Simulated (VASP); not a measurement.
# CdI₂, band structure: which settings are enough?

CdI₂, sheet, 3 atoms in the cell. RevPBE; PAW potentials I, Cd (PBE set). VASP 6.6.1.

Wanted: band energies at the path's corners within 0.02 eV; smallest gap over path and mesh within 0.01 eV.

What the run is for: bands; Accuracy asked: standard; Route: fixed density (ICHARG 11).

Band energies at the path's corners: counted from the valence top.

POSCAR:
```
CdI2
1.0
    4.2440000000      0.0000000000      0.0000000000
    6.3660000000      3.6754118137      0.0000000000
    0.0000000000      0.0000000000     19.4185256000
I Cd
2 1
Direct
    0.0000000000      1.0000000000      0.4119777250
    0.0000000002      0.3333333332      0.5880222750
    0.0000000001      0.6666666666      0.5000000000
```

The series start from Plane-wave cutoff (eV): 320; k-point mesh: 8 × 8 × 1; k points a path segment: 12; Electronic threshold (eV): 1e-6; Precision mode (PREC): Accurate; Bands in all (NBANDS): 26; Aspherical gradient terms in the spheres (LASPH): yes. Each series keeps the choices made before it, and each single choice may use up half of a tolerance. Times cover all steps of a run.

## Plane-wave cutoff (eV)

| Plane-wave cutoff (eV) | Band energies at the path's corners, largest deviation (eV) | Smallest gap over path and mesh (eV) | Time (s) |
|---|---|---|---|
| 220 | 0.010 | 2.566 | 207 |
| 280 | 0.005 | 2.570 | 280 |
| 320 | 0.005 | 2.570 | 449 |
| 360 | 0.003 | 2.572 | 440 |
| 440 | 0.000 | 2.575 | 693 |
| 550 (reference) | 0.000 | 2.575 | 777 |

Chosen: 360, the loosest value from which every tighter one stays within half of the tolerance.

## k-point mesh

| k-point mesh | Band energies at the path's corners, largest deviation (eV) | Smallest gap over path and mesh (eV) | Time (s) |
|---|---|---|---|
| 3 × 3 × 1 | 0.019 | 2.554 | 405 |
| 4 × 4 × 1 | 0.005 | 2.568 | 393 |
| 5 × 5 × 1 | 0.001 | 2.571 | 392 |
| 7 × 7 × 1 | 0.000 | 2.572 | 403 |
| 8 × 8 × 1 | 0.000 | 2.572 | 440 |
| 10 × 10 × 1 | 0.000 | 2.572 | 451 |
| 13 × 13 × 1 (reference) | 0.000 | 2.572 | 516 |

Chosen: 4 × 4 × 1.

## Electronic threshold (eV)

| Electronic threshold (eV) | Band energies at the path's corners, largest deviation (eV) | Smallest gap over path and mesh (eV) | Time (s) |
|---|---|---|---|
| 0.001 | 0.014 | 2.558 | 159 |
| 0.0001 | 0.001 | 2.572 | 172 |
| 1e-5 | 0.000 | 2.572 | 180 |
| 1e-6 | 0.000 | 2.572 | 197 |
| 1e-7 (reference) | 0.000 | 2.572 | 216 |

Chosen: 0.0001.

Also changed on the way: k points a path segment: 5.

## All choices together

| Input | Band energies at the path's corners, largest deviation (eV) | Smallest gap over path and mesh (eV) | Time (s) |
|---|---|---|---|
| the program's defaults (naive) | 0.007 | 2.570 | 102 |
| chosen settings | 0.004 | 2.572 | 172 |
| reference settings throughout | 0.000 | 2.575 | 1952 |

The chosen settings stay within the tolerance of the reference run, but the reference itself isn't shown to be converged in: Bands in all (NBANDS).

## The input

INCAR.step1:
```
SYSTEM = CdI2
GGA = RE ; LDIPOL = .True.
IDIPOL = 3 ; DIPOL = 0.5 0.5 0.500
ISMEAR = 0 ; SIGMA = 0.03
LWAVE = .False. ; LCHARG = .True.
NBANDS = 26 ; PREC = Accurate
LASPH = .True. ; LREAL = .False.
ALGO = Normal ; EDIFF = 1E-4
NELM = 120 ; GGA_COMPAT = .False.
ENCUT = 360 ; EFERMI = MIDGAP
NELMDL = -8
```

INCAR.step2, as INCAR.step1 but for:
```
- LCHARG = .True.
+ LCHARG = .False.
+ ICHARG = 11
```

KPOINTS.step1:
```
Automatic mesh
0
Gamma
  4 4 1
  0 0 0
```

KPOINTS.step2:
```
path GMKGALHA,LM,KH
5
line-mode
reciprocal
 0.0000000000  0.0000000000  0.0000000000  G
 0.5000000000  0.5000000000  0.0000000000  M

 0.5000000000  0.5000000000  0.0000000000  M
 0.3333333333  0.0000000000  0.0000000000  K

 0.3333333333  0.0000000000  0.0000000000  K
 0.0000000000  0.0000000000  0.0000000000  G

 0.0000000000  0.0000000000  0.0000000000  G
 0.0000000000  0.0000000000 -0.5000000000  A

 0.0000000000  0.0000000000 -0.5000000000  A
 0.5000000000  0.5000000000 -0.5000000000  L

 0.5000000000  0.5000000000 -0.5000000000  L
 0.3333333333  0.0000000000 -0.5000000000  H

 0.3333333333  0.0000000000 -0.5000000000  H
 0.0000000000  0.0000000000 -0.5000000000  A

 0.5000000000  0.5000000000 -0.5000000000  L
 0.5000000000  0.5000000000  0.0000000000  M

 0.3333333333  0.0000000000  0.0000000000  K
 0.3333333333  0.0000000000 -0.5000000000  H
```

Commands (each step's output is kept before the next begins):
```
cat potpaw_PBE.64/I/POTCAR potpaw_PBE.64/Cd/POTCAR > POTCAR
cp INCAR.step1 INCAR
cp KPOINTS.step1 KPOINTS
mpirun -np 1 vasp_std > vasp.out
cp INCAR.step2 INCAR
cp KPOINTS.step2 KPOINTS
mpirun -np 1 vasp_std > vasp.out
```

The naive input happens to agree within the tolerance here, in 102 s.

Limits: revPBE gaps are mostly well below measured ones; spin-orbit coupling is off, though it shifts bands of the heavy elements by a tenth of an eV or more.

The chosen input took VASP 6.6.1 172 s on 1 core (Intel Xeon Platinum 8259CL @ 2.50GHz (Skylake/Cascade Lake)), a shared host.

## An input that fails: fixed density asked without a density file (and a path of k points in place of the mesh)

VASP's message: ERROR: charge density could not be read from file CHGCAR for ICHARG>10.

Changes against the starting input:
```
- LCHARG = True
- NELM = 120
+ LCHARG = False
+ NELM = 61
+ ICHARG = 11
```
